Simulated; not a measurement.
## Band structure of SnPd₃

```
Sn Pd
1.0
     4.00703    0.00000    0.00000
     0.00000    4.00703    0.00000
     0.00000    0.00000    4.00703
Sn Pd
1 3
Cartesian
  0.0000 0.0000 0.0000
  0.0000 2.0035 2.0035
  2.0035 2.0035 0.0000
  2.0035 0.0000 2.0035
```

Atom numbers follow the list: Sn1, Pd2, Pd3, Pd4.

Conventional cell: a = 4.007 Å, b = 4.007 Å, c = 4.007 Å, α = 90.00°, β = 90.00°, γ = 90.00°. Sn (atom 1) is surrounded by 12 Pd at 2.83 Å. Pd (atom 2) is surrounded by 4 Sn at 2.83 Å and 8 Pd at 2.83 Å.

Structure from Materials Project entry mp-718 (possibly hypothetical), not relaxed further.

Spin polarisation is left out, and whether a magnetic state lies lower isn't shown here.

Spin–orbit coupling is left out, though it moves levels of the heavy atoms by tenths of an eV or more.

Method: DFT, PBE, all-electron LAPW, scalar-relativistic.

Settings: a Γ-centred 10×10×10 k mesh, Fermi–Dirac smearing of 0.03 eV, basis error target 0.5 meV/atom, no spin polarisation.

Points in fractions of the reciprocal vectors of this cell: Γ (0, 0, 0), X (0, 0.5, 0), M (0.5, 0.5, 0), R (0.5, 0.5, 0.5). The path joins them by straight lines in the order Γ–X–M–Γ–R–X–R–M; legs that retrace an earlier one aren't tabulated. Energies are in eV from the Fermi level.

(1) Is there a gap?

(2) List the levels between -20 and 10 eV at the symmetry points.

Results:

(1) none: bands cross the Fermi level, a metal.

(2) 
Γ: -10.15, -5.18, -4.28 (×2), -4.24 (×3), -2.02 (×3), -0.96 (×2), -0.46, -0.12 (×3), -0.02 (×3), 4.02, 7.41 (×2), 9.13 (×3)
X: -8.59, -6.23, -4.18, -4.12 (×2), -3.94, -3.13, -2.60 (×2), -2.52, -2.46, -1.84 (×2), -1.75, -1.65, -0.90, -0.01, 4.05, 4.08 (×2), 6.15 (×2), 7.33, 8.25, 8.65
M: -7.80, -5.08 (×2), -4.49, -3.46 (×2), -3.41, -2.92, -2.55 (×2), -2.13, -2.02 (×2), -1.65, -1.40, -1.15, -1.01, 0.94 (×2), 6.08, 6.34, 8.77 (×2), 9.42 (×2)
R: -8.27, -4.41 (×3), -2.97 (×3), -2.41 (×3), -1.87 (×3), -1.65 (×2), -0.35 (×3), 0.74, 0.86, 4.80 (×3)

The run behind this (4 atoms in its input) took 1.8 min of wall time on one thread (processor not recorded). The program was a development build.
